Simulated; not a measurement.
Relaxed structure of OH on the (100) surface of AlN, one molecule per 31.0 Å² (the molecule's atoms stand last):

```
CELL_PARAMETERS angstrom
6.21883 0.00000 0.00000
0.00000 4.97878 0.00000
0.00000 0.00000 25.16328
ATOMIC_POSITIONS crystal
Al 0.50000 0.99844 0.31792
Al 0.00000 0.99844 0.31792
N 0.50000 0.61656 0.31792
N 0.00000 0.61656 0.31792
Al 0.75000 0.49844 0.35360
Al 0.25000 0.49844 0.35360
N 0.75000 0.11656 0.35360
N 0.25000 0.11656 0.35360
Al 0.75000 0.99844 0.42494
Al 0.25000 0.99844 0.42494
N 0.75000 0.61656 0.42494
N 0.25000 0.61656 0.42494
Al 0.00155 0.49996 0.45980
Al 0.49844 0.49994 0.46012
N 0.00029 0.11835 0.45941
N 0.49964 0.11794 0.45957
Al 0.99043 0.00033 0.53272
Al 0.51017 0.99981 0.53293
N 0.00097 0.62315 0.53170
N 0.49932 0.62203 0.53259
Al 0.24823 0.50708 0.56921
Al 0.75155 0.47901 0.55849
N 0.25036 0.13579 0.55714
N 0.75035 0.12387 0.56636
O 0.22323 0.60773 0.63483
H 0.27807 0.50536 0.66440
```

These are results of DFT PBE+D3(BJ), scalar-relativistic, plane waves, PAW, not measurements. Plane waves to 420 eV, a k mesh through Γ of 3×3×1 on the computed 26-atom cell and Gaussian smearing (0.05 eV); collinear spin. The cell repeats along c with a dipole correction in the vacuum.

The slab and the molecular layer are also computed alone at these places.

Q: How does the adsorption energy per molecule split into interaction and deformation?

A: E_ads = -3.457 eV: interaction of the rigid parts -4.270 eV, deformation of the slab +0.794 eV, deformation of the molecule with its lateral interactions +0.019 eV.

Q: How much charge moves across the plane at z = 15.15 Å, midway between slab and molecule?

A: About 0.32 electrons a cell move up to the molecule; half the integral of |Δρ| is 0.97 e.

Q: How does the density difference (whole less rigid parts, positive where electrons gather), summed over the plane, run along c?

A: (z (Å), Δρ (e/Å)): (6.01, 0.001), (6.15, 0.001), (6.43, 0.002), (6.57, 0.002), (6.71, 0.002), (6.99, 0.002), (7.13, 0.001), (7.41, -0.002), (7.55, -0.004), (7.69, -0.006), (7.97, -0.003), (8.11, 0.000), (8.25, 0.000), (8.53, -0.003), (8.67, -0.004), (8.81, -0.005), (9.09, -0.007), (9.23, -0.004), (9.51, 0.008), (9.65, 0.013), (9.79, 0.016), (10.07, 0.013), (10.21, 0.007), (10.34, -0.003), (10.62, -0.025), (10.76, -0.020), (10.90, -0.011), (11.18, -0.014), (11.32, -0.014), (11.60, -0.011), (11.74, -0.024), (11.88, -0.024), (12.16, 0.022), (12.30, 0.048), (12.44, 0.066), (12.72, 0.065), (12.86, 0.039), (13.00, -0.006), (13.28, -0.154), (13.42, -0.163), (13.56, -0.092), (13.84, 0.063), (13.98, 0.120), (14.26, -0.200), (14.40, -0.357), (14.54, -0.438), (14.82, -0.389), (14.96, -0.254), (15.10, -0.085), (15.38, 0.171), (15.52, 0.184), (15.66, 0.171), (15.94, 0.514), (16.08, 0.512), (16.36, 0.149), (16.50, 0.070), (16.64, 0.020), (16.92, -0.021), (17.06, -0.023), (17.19, -0.021), (17.47, -0.015), (17.61, -0.011), (17.75, -0.008), (18.03, -0.004), (18.17, -0.003), (18.45, -0.002), (18.59, -0.001), (18.73, -0.001), (19.01, 0.000), (19.15, 0.000)

Wall times, where recorded: PBE+D3(BJ) cell relaxation (4 atoms), 12 s on 2 threads; PBE+D3(BJ) single point (3 runs, 2 to 26 atoms), 22 s to 1.7 min each on 4 threads; PBE+D3(BJ) relaxation (4 runs, 2 to 26 atoms), 71 s to 25 min each on 1 to 4 threads. They ran on Arm Neoverse V1 or Intel Xeon at 2.5 GHz (Skylake/Cascade Lake), where recorded. Launch command of the longest: `dft run input.yaml --threads 4 --pin off --max-ram 10240MiB --backend cpu --events-out ev --progress --plain --runs-dir out`. Each time covers all that its run computed. Some hosts were shared, so the times are rough. The program was a development build.
